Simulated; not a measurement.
# LaP (Fm-3m): compression over a wide range

The task here is to estimate one member of a computed series from the others.

Program: an electronic-structure code. Level of theory: DFT PBE, scalar-relativistic, plane waves, PAW. These are calculated values, not measurements.

### The structure to begin with

The structure is cubic, space group Fm-3m (No. 225). Conventional cell: a = 6.053 Å, b = 6.053 Å, c = 6.053 Å, α = 90.00°, β = 90.00°, γ = 90.00°. La (site symmetry m-3m) has 6 P at 3.03 Å as nearest neighbours. P (site symmetry m-3m) has 6 La at 3.03 Å as nearest neighbours.

Structure file:

```cif
data_structure
_symmetry_space_group_name_H-M 'P 1'
_symmetry_Int_Tables_number 1
_cell_length_a 4.2804
_cell_length_b 4.2804
_cell_length_c 4.2804
_cell_angle_alpha 60.000
_cell_angle_beta 60.000
_cell_angle_gamma 60.000
_cell_volume 55.45
loop_
_atom_site_label
_atom_site_type_symbol
_atom_site_fract_x
_atom_site_fract_y
_atom_site_fract_z
_atom_site_occupancy
La1 La 0.00000 0.00000 0.00000 1
P1 P 0.50000 0.50000 0.50000 1
```

An earlier run at PBE left this cell at 27.727 Å³/atom and 0.00 GPa (10×10×10 mesh).

The first run:

File input.yaml:

```yaml
crystal:
  lattice:
    - [0.0, 2.9857839835, 2.9857839835]
    - [2.9857839835, 0.0, 2.9857839835]
    - [2.9857839835, 2.9857839835, 0.0]
  atoms:
    - { symbol: La, position: [0.0, 0.0, 0.0] }
    - { symbol: P, position: [0.5, 0.5, 0.5] }
basis:
  ecutwfc: 420
  ecutrho_ratio: 4
kpoints:
  mp_grid: { grid: [10, 10, 10] }
hamiltonian:
  xc: pbe
scf:
  occupations: { method: gaussian, width: 0.05 }
output:
  forces: true
  stress: true
  eigenvalues: true
```

The run is started by

```
$ dft run input.yaml --threads 1 --pin off --max-ram 2560MiB --backend cpu --events-out ev --progress --plain --runs-dir out
```

Among the steps run: Volume × 0.96; Volume × 1.04; Volume × 0.92; Volume × 0.88; Volume × 0.84; Volume × 0.8.

One of the session's tables, all rows but one given; the rest of the session is left out.

It belongs to the step «The curve». 

| volume (Å³/atom) | energy above the lowest (meV/atom) | pressure (GPa) |
| --- | --- | --- |
| 22.182 | 356.2 | 24.6 |
| 23.291 | ? | ? |
| 24.400 | 110.2 | 11.8 |
| 25.509 | 45.6 | 7.0 |
| 26.618 | 10.7 | 3.2 |
| 27.727 | 0.0 | 0.0 |
| 28.836 | 9.4 | -2.6 |

Estimate the missing values for volume (Å³/atom) = 23.291.

Worked estimate for «energy above the lowest (meV/atom)». A straight line through the neighbours (22.182, 356.2) and (24.400, 110.2) gives 356.2 + (110.2 − 356.2) × (23.291 − 22.182) / (24.400 − 22.182) = 233.2; a parabola fitted to 3 rows on both sides gives 213.7.

As computed: energy above the lowest (meV/atom): 211.4; pressure (GPa): 17.6. In «energy above the lowest (meV/atom)» the line misses by +21.8 and the parabola by +2.3.

To keep in mind: Other structures may be lower in enthalpy at these pressures.

Cost: 7 of the runs behind this (PBE single point; inputs of 2 atoms) took 1.5 to 2 s of wall time each (median 1.8 s), on one thread of Intel Xeon Platinum 8488C (Sapphire Rapids). The hosts were shared, so the times are rough. The program was a development build.
